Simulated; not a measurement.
Crystal: CuO.

```xyz
4
Lattice="0.0000 -2.1166 -2.1166 -2.1166 0.0000 -2.1166 2.1166 2.1166 -4.2331" Properties=species:S:1:pos:R:3 pbc="T T T"
Cu    0.0233   -0.0336   -4.1419
Cu    0.0233    2.0829   -6.2584
O    -0.0233    0.0336   -6.4409
O    -0.0233    0.0336   -2.2078
```

The cell comes from a database or a generator and needn't be the stable form of this composition.

The cell isn't the ideal one: all O atoms moved 0.2 Å in one direction.

Base run:

| Quantity | Value |
| --- | --- |
| Program | unnamed code |
| Functional | PBE |
| Potentials or basis | built-in PAW |
| Cutoff | 420 eV (not typed: the program's choice for these potentials) |
| k mesh | 10 × 10 × 6 |
| Occupations | fermi-dirac, width 0.05 eV |
| Spin | no spin polarisation |
| Hubbard terms | Cu d U = 3 eV |

Its results: band gap on the k mesh none (metal or under the smearing width); pressure 6.9 GPa; largest force 1.292 eV/Å.

The run is repeated on the same cell with these changes: hubbard terms from Cu d U = 3 eV to none; hubbard projectors from ortho-atomic (the default) to none. What comes out?

Band gap on the k mesh none (metal or under the smearing width); pressure 5.6 GPa; largest force 1.199 eV/Å.

Caveats: the run has no spin polarisation; forces of over 1 eV/Å show positions far from the minimum, so gaps and moduli don't describe the material at rest; U without spin polarisation on a metal has little footing (some runs); semilocal functionals often make such compounds metallic where correlation or magnetic order opens a gap, which also shifts bond lengths (some runs).

Cost: of two timed runs behind this (inputs of 4 atoms), the shorter took 69 s of wall time and the longer 82 s, on 2 threads of Arm Neoverse V2. Launch command: `dft run input.yaml --threads 2 --pin off --max-ram 5632MiB --backend cpu --events-out ev --progress --plain --runs-dir out`. The hosts were shared, so the times are rough. The program was a development build.
